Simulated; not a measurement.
## Na4I2O: settings compared

input.yaml:

```yaml
crystal:
  lattice:
    - [0.0, 4.692727, 0.0]
    - [4.692727, 0.0, 0.0]
    - [2.346363, 2.346363, -8.036934]
  atoms:
    - { symbol: I, position: [0.357, 0.357, 0.286] }
    - { symbol: I, position: [0.643, 0.643, 0.714] }
    - { symbol: Na, position: [0.155, 0.155, 0.69] }
    - { symbol: Na, position: [0.845, 0.845, 0.31] }
    - { symbol: Na, position: [0.5, 0.0, 0.0] }
    - { symbol: Na, position: [0.0, 0.5, 0.0] }
    - { symbol: O, position: [0.0, 0.0, 0.0] }
  symmetry: { tolerance: 0.0003 }
kpoints:
  mp_grid: { grid: [4, 4, 4], shift: [0, 0, 0] }
magnetization:
  spin_polarized: false
scf:
  occupations: { method: fermi_dirac }
hamiltonian:
  pseudopotentials: { kind: paw }
  xc: pbe
basis:
  ecutwfc: 420
output:
  forces: true
  stress: true
  eigenvalues: true
```

The command:

```bash
dft run input.yaml --threads 1 --pin off --max-ram 2560MiB --backend cpu --events-out ev --progress --plain --runs-dir out
```

Origin of the cell: a database entry, scaled a little.

The smearing width isn't typed, so it takes its default of 0.1 eV.

Output of this run (shortened):

```
Pseudopotentials: kind: paw
Pseudopotential: I, paw, valence charge 17, recommended cutoff 420 eV (normal), I.paw
Pseudopotential: Na, paw, valence charge 9, recommended cutoff 420 eV (normal), Na.paw
Pseudopotential: O, paw, valence charge 6, recommended cutoff 420 eV (normal), O.paw
Functional definition: PBE
  exchange = pbe_x(kappa = kappa, mu = beta*pi^2/3)
  correlation = pbe_c(beta = beta)
Crystal: 7 atoms, lattice volume = 176.987 Å³
Basis set: ecut = 420 eV, 3435 PW (Γ), exchange–correlation on 64×64×120 points (8 copies of the dense FFT grid, shifted against one another)
Bands: 46, of which v1, the nominal top of the filled ones, is band 38 counted from 1 (37 counted from 0)
Symmetry: 16 space group operations
Space group: I4/mmm (ITA 139), of the structure as read, at distance tolerance 1.7e-3 Å
[… 7 lines left out …]
Initial density: superposition of atomic densities (neutral atoms: chi_scale 0, normalization atom), corrected by the library's trained network
Functional: x = pbe(κ = 0.804, μ = 0.219515), c = pbe(β = 0.066725)
SCF iter   1: F=—  HF=-21545.201850 eV  Δρ=1.52e-3  dr2=1.11e-2
SCF iter   2: F=—  HF=-21545.198840 eV  Δρ=1.08e-3  dr2=2.31e-3
SCF iter   3: F=—  HF=-21545.198503 eV  Δρ=4.01e-4  dr2=6.60e-4
SCF iter   4: F=—  HF=-21545.198475 eV  Δρ=3.54e-4  dr2=2.39e-4
SCF iter   5: F=—  HF=-21545.198466 eV  Δρ=9.99e-5  dr2=2.78e-5
SCF iter   6: F=—  HF=-21545.198545 eV  Δρ=2.11e-5  dr2=1.18e-6
SCF iter   7: F=-21545.198546 eV  HF=-21545.198546 eV  Δρ=6.92e-6  dr2=5.47e-8
SCF 1 converged in 7 iterations: F = -21545.198546 eV  dr2 = 5.47e-8
SCF converged after 7 iterations
Free energy (F): -21545.198546 eV
Harris-Foulkes:  -21545.198546 eV  (|F-HF|=2.04e-8)
Internal energy: -21545.198506 eV  (E = F + TS)
E sigma→0 (E₀):  -21545.198526 eV
Entropy (-TS):   -0.000040 eV (-0.006 meV/atom)
Fermi energy:    5.676683 eV
--- Per-component energies (eV) ---
  E_band       = -1625.941845
  E_kinetic    = 1035.900853
  E_local      = -9585.824919  (includes V_loc(G=0)·N_el)
  E_nonlocal   = 328.415616
  E_hartree    = 4090.063570
  E_xc         = -487.928483
  E_vxc        = -554.447958  (∫ρ·V_xc dr)
  E_paw        = -10844.136044  (= ΣΔE_a)
  E_vpaw       = -1030.108330  (= ΣTr[D̂ρ^β])
  E_aug_tail   = 0.002280  (compensation charges beyond the density's cutoff)
  E_ewald      = -6081.691379
  E_smearing   = -0.000040  (= −TS)
  Σ components = -21545.198546   (vs F -21545.198546, Δ=0.00e0)
--- Forces (eV/Å), atoms counted from 1 ---
  atom   1  I     -0.000000    -0.000000    -0.393548
  atom   2  I      0.000000     0.000000     0.393548
  atom   3  Na    -0.000000    -0.000000    -0.488611
  atom   4  Na     0.000000     0.000000     0.488611
  atom   5  Na    -0.000000     0.000000     0.000000
  atom   6  Na    -0.000000     0.000000     0.000000
  atom   7  O     -0.000000     0.000000     0.000000
  max |Σ_I F_I| component: 5.55e-17 eV/Å
--- Stress (GPa, compression-positive) ---
        0.301990      -0.000000      -0.000000
       -0.000000       0.301990      -0.000000
       -0.000000      -0.000000      -0.744240
  P = ⅓ Tr σ = -0.0468 GPa (-0.468 kbar)
```

The same input was run again with these changes:

1. `scf.occupations.method` fermi_dirac → tetrahedron_uncorrected
2. `scf.eigensolver.kind` default → davidson
3. `basis.ecutwfc` 420 → "350 eV"; `hamiltonian.xc` pbe → pbesol
4. `basis.ecutrho_ratio` default → 12; `basis.ecutwfc` 420 → "350 eV"

| run | end | SCF iterations | P (GPa) | max force component (eV/Å) | moment (μB) | ΔE(σ→0) (meV/atom) |
| --- | --- | --- | --- | --- | --- | --- |
| base | converged | 7 | -0.05 | 0.489 | – | 0 |
| 1 | converged | 7 | -0.05 | 0.489 | – | 0.00 |
| 2 | converged | 7 | -0.05 | 0.489 | – | 0.00 |
| 3 | converged | 7 | -1.16 | 0.511 | – | – |
| 4 | converged | 8 | -0.05 | 0.491 | – | 14.40 |

Energies are compared only where functional, datasets, charge and starting cell are the same.

Not properties of the system: run 3 (too coarse or loose: `basis.ecutwfc` = "350 eV"), run 4 (too coarse or loose: `basis.ecutwfc` = "350 eV").

Caveats of the base run: no spin-orbit coupling, though heavy elements are present.

Run 3: the cutoff lies below the datasets' advice.
Run 4: the cutoff lies below the datasets' advice.

The base run took 1.9 s on 1 thread of AMD EPYC 9R45 96-Core Processor (Zen 5), with other jobs on the host, peak memory 0.48 GiB, from the program's own first density.
